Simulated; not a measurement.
Strain response of CsHgBr₃

Computed with DFT PBEsol, scalar-relativistic, plane waves, PAW. (420 eV cutoff, 6×6×6 k-mesh, Gaussian smearing of 0.10 eV, no spin polarisation)

The relaxed crystal:

```yaml
crystal:
  lattice:
    - [5.53395, 0.00000, 0.00000]
    - [0.00000, 5.53395, 0.00000]
    - [0.00000, 0.00000, 5.53395]
  atoms:
    - { symbol: Cs, position: [0.00000, 0.00000, 0.00000] }
    - { symbol: Hg, position: [0.50000, 0.50000, 0.50000] }
    - { symbol: Br, position: [0.00000, 0.50000, 0.50000] }
    - { symbol: Br, position: [0.50000, 0.00000, 0.50000] }
    - { symbol: Br, position: [0.50000, 0.50000, 0.00000] }
```

Deformation: biaxial strain in the a-b plane, with the length and tilt of c and the atoms relaxed, all within the symmetry that the strain leaves. Energies are extrapolated to zero smearing.

Spin–orbit coupling is left out, which can shift energies with elements as heavy as these.

Problem. Give the structure at +1.0 %.

Solution.
```yaml
crystal:
  lattice:
    - [5.58929, 0.00000, 0.00000]
    - [0.00000, 5.58929, 0.00000]
    - [0.00000, 0.00000, 5.48760]
  atoms:
    - { symbol: Cs, position: [0.00000, 0.00000, 0.00000] }
    - { symbol: Hg, position: [0.50000, 0.50000, 0.50000] }
    - { symbol: Br, position: [0.00000, 0.50000, 0.50000] }
    - { symbol: Br, position: [0.50000, 0.00000, 0.50000] }
    - { symbol: Br, position: [0.50000, 0.50000, 0.00000] }
```
Space group P4/mmm (123), 1.0 meV/atom over the relaxed crystal.

Wall-clock times with 5 atoms in the input, where recorded: PBEsol single point, 6.3 s; PBEsol cell relaxation (6 runs), 46 to 58 s each. They ran on one thread of Arm Neoverse V1. Launch command: `dft run input.yaml --threads 1 --pin off --max-ram 2560MiB --backend cpu --events-out ev --progress --plain --runs-dir out`. Each time covers all that its run computed. The hosts were shared, so the times are rough. The program was a development build.
